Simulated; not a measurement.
# Al2O3: the band gap up the ladder of functionals

An exercise on one series of results from a longer session: the logs are not shown, and one member is left open.

Program: an electronic-structure code. PAW datasets, plane waves. Calculated at 0 K for a non-magnetic cell.

## Starting point

The cell was relaxed beforehand with r2SCAN.

The symmetry is C2/c (No. 15, monoclinic); a = 8.739 Å, b = 5.705 Å, c = 5.090 Å, β = 114.4° in the conventional setting, 11.55 Å³ an atom. Around Al lie 5 O at 1.76–1.99 Å; around O lie 3 Al at 1.76–1.88 Å; around O lie 4 Al at 1.86–1.99 Å.

As a file:

```
Al O
1.0
     4.36930   -2.85257    0.02472
     4.36930    2.85257    0.02472
    -2.13101    0.00000    4.62286
Al O
4 6
Cartesian
  0.2079 0.5187 2.6890
  6.3997 -0.5187 1.9833
  1.2734 -0.5187 0.3775
  5.3342 0.5187 4.2948
  1.7554 0.6225 1.6312
  3.8366 2.6160 1.1804
  5.9178 0.6225 0.7297
  4.8522 -0.6225 3.0411
  2.7710 -2.6160 3.4919
  0.6898 -0.6225 3.9426
```

The first run:

input.yaml reads:

```yaml
crystal:
  lattice:
    - [4.3693047834, -2.8525728697, 0.0247177275]
    - [4.3693047834, 2.8525728697, 0.0247177275]
    - [-2.1310107506, 0.0, 4.6228632252]
  atoms:
    - { symbol: Al, position: [0.0742841169, 0.2561374027, 0.5799007931] }
    - { symbol: Al, position: [0.9257158831, 0.7438625973, 0.4200992069] }
    - { symbol: Al, position: [0.2561374027, 0.0742841169, 0.0799007931] }
    - { symbol: Al, position: [0.7438625973, 0.9257158831, 0.9200992069] }
    - { symbol: O, position: [0.1770624059, 0.3952816932, 0.3497848104] }
    - { symbol: O, position: [0.0414623396, 0.9585376604, 0.25] }
    - { symbol: O, position: [0.6047183068, 0.8229375941, 0.1502151896] }
    - { symbol: O, position: [0.8229375941, 0.6047183068, 0.6502151896] }
    - { symbol: O, position: [0.9585376604, 0.0414623396, 0.75] }
    - { symbol: O, position: [0.3952816932, 0.1770624059, 0.8497848104] }
kpoints:
  mp_grid: { grid: [6, 6, 6] }
  band_path:
    path:
      - [[0.0, 0.0, 0.0], [-0.3785306557164, 0.3785306557164, -2.746770765848e-18]]
      - [[-0.6214693442836, -0.3785306557164, -3.100142581376e-17], [-0.5, -0.5, -3.100142581376e-17], [0.0, 0.0, 0.0], [-0.5, -0.5, 0.5], [-0.7127061052088, -0.2872938947912, 0.5]]
      - [[-0.2872938947912, 0.2872938947912, 0.5], [-2.975198617882e-19, -6.348749276765e-19, 0.5], [0.0, 0.0, 0.0]]
      - [[-0.5, 1.618465772508e-17, 0.5], [0.0, 0.0, 0.0], [-0.5, -3.287663424511e-17, -1.550071290688e-17]]
    npoints: 10
hamiltonian:
  xc: pbe
scf:
  occupations: { method: fermi_dirac, width: 0.02 }
  n_extra_bands: 6
output:
  forces: true
  stress: true
  eigenvalues: true
  write_density: true
  write_potential: true
  elf: true
  volumetric_format: npy
```

Command:

```console
dft run input.yaml --threads 4 --pin off --max-ram 6451MiB --backend cpu --events-out ev --progress --plain --runs-dir out
```

Among the steps run: Band structure with PBE; r2SCAN; HSE06; Single point with PBE0.

One of the session's tables, all rows but one given; the rest of the session is left out.

| level | gap (eV) |
| --- | --- |
| PBE | 4.79 |
| r2SCAN | 5.43 |
| HSE06 | ? |
| PBE0 | 7.29 |

**Question.** Estimate the row for HSE06.

**Answer.** gap (eV): 6.54. In the column «gap (eV)» it lies between r2SCAN (5.43) and PBE0 (7.29).

Meshes: PBE 6×6×6, r2SCAN 6×6×6, HSE06 4×4×4, PBE0 4×4×4

PBE reaches 73 % of the HSE06 value, and r2SCAN 83 %. PBE0 lies 0.75 eV above HSE06, which differs from it by screening the long-range exchange.

Caveats from the session: Warnings in the runs' records: stress exchange threshold loose, stress scf threshold loose.

Wall time of the runs with 10 atoms in the input: PBE band structure, 5.3 s; r2SCAN single point, 8.8 s; HSE06 single point, 71 s; PBE0 single point, 71 s. They ran on 4 threads of Arm Neoverse V2. This isn't a like-for-like benchmark. The hosts were shared, and the program was a development build.
